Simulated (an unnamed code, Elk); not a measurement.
# Do two all-electron codes agree on LaHg?

```
La Hg
1.0
     3.83700    0.00000    0.00000
     0.00000    3.83700    0.00000
     0.00000    0.00000    3.83700
La Hg
1 1
Direct
  0.50000 0.50000 0.50000
  0.00000 0.00000 0.00000
```

Atom numbers follow the list: La1, Hg2.

The cell is COD entry 1523850, as deposited and not checked against the literature; nothing was relaxed.

Spin–orbit coupling is left out, though it moves levels of the heavy atoms by tenths of an eV or more.

Methods: DFT, PBE, all-electron LAPW, scalar-relativistic (unnamed code); DFT, PBE, all-electron APW+lo, Dirac cores, scalar-relativistic bands (Elk 11.2.3 with local patches).

For LAPW: a Γ-centred 11×11×11 k mesh, Fermi–Dirac smearing of 0.08 eV, basis error target 1 meV/atom, no spin polarisation. Elk uses a Γ-centred 9×9×9 k mesh, Fermi–Dirac smearing of 0.0272 eV, R·Kmax = 8 on the mean sphere radius, lmax = 10; local orbitals for empty d or f shells were added to the species files.

Levels are in eV from the Fermi level of each run, named by the unnamed code's filling and matched by band index.

| quantity | unnamed code | Elk | difference |
| --- | --- | --- | --- |
| third level below zero at M (0.500, 0.500, 0.000) | -7.432 | -7.402 | +0.030 |
| highest filled level at M (0.500, 0.500, 0.000) | -4.839 | -4.832 | +0.007 |
| lowest empty level at M (0.500, 0.500, 0.000) | 0.243 | 0.255 | +0.012 |
| third empty level at M (0.500, 0.500, 0.000) | 0.601 | 0.601 | 0.000 |
| third level below zero at X (0.000, 0.500, 0.000) | -4.421 | -4.413 | +0.008 |
| highest filled level at X (0.000, 0.500, 0.000) | -0.203 | -0.204 | -0.001 |
| lowest empty level at X (0.000, 0.500, 0.000) | 0.898 | 0.901 | +0.003 |
| third empty level at X (0.000, 0.500, 0.000) | 1.507 | 1.550 | +0.043 |
| third level below zero at R (0.500, 0.500, 0.500) | -2.197 | -2.198 | -0.001 |
| lowest empty level at R (0.500, 0.500, 0.500) | 1.616 | 1.636 | +0.020 |

Problem. How closely do the listed levels (all under 8 eV) agree, and where least?

Solution. On average within 12 meV; the largest difference is 43 meV, for the third empty level at X (0.000, 0.500, 0.000). Mesh, smearing or basis can differ between the runs, so the differences give a measure of numerical error and don't rank the programs.

Wall times with 2 atoms in the input: unnamed code, 15 s on one thread of Intel Xeon 6975P-C (Granite Rapids). The hosts were shared, and the unnamed code was a development build.
